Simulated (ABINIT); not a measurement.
Crystal: CaF2 (Fluorite).

```
Ca F
1.0
     0.00000    2.73100    2.73100
     2.73100    0.00000    2.73100
     2.73100    2.73100    0.00000
Ca F
1 2
Direct
  0.00000 0.00000 0.00000
  0.75000 0.75000 0.75000
  0.25000 0.25000 0.25000
```

Program: ABINIT 10.8.3 (patched build). Alike in all runs: task band structure; no spin polarisation; cell as given; k mesh 8 × 8 × 8; smearing fermi-dirac 0.05 eV.

Q: Order these runs on this cell by their band gap on the k mesh, lowest first.
A. level r2SCAN; potentials or basis JTH PAW PBE v2.0; cutoff (eV) 762; fine-grid cutoff 1360.57 eV
B. level PBE; potentials or basis JTH PAW PBE v2.0; cutoff (eV) 626; fine-grid cutoff 1224.51 eV
C. level LDA; potentials or basis JTH PAW LDA v2.0; cutoff (eV) 626; fine-grid cutoff 1224.51 eV
D. level PBEsol; potentials or basis JTH PAW PBE v2.0; cutoff (eV) 626; fine-grid cutoff 1224.51 eV

A: C (6.91 eV), D (7.10 eV), B (7.29 eV), A (7.95 eV).

Wall-clock times with 3 atoms in the input: LDA band structure, 44 s; PBE band structure, 48 s; PBEsol band structure, 51 s; r2SCAN band structure, 3.7 min. They ran on one thread of Arm Neoverse V2. Each time covers all that its run computed. The hosts were shared with other jobs, which can slow a run.
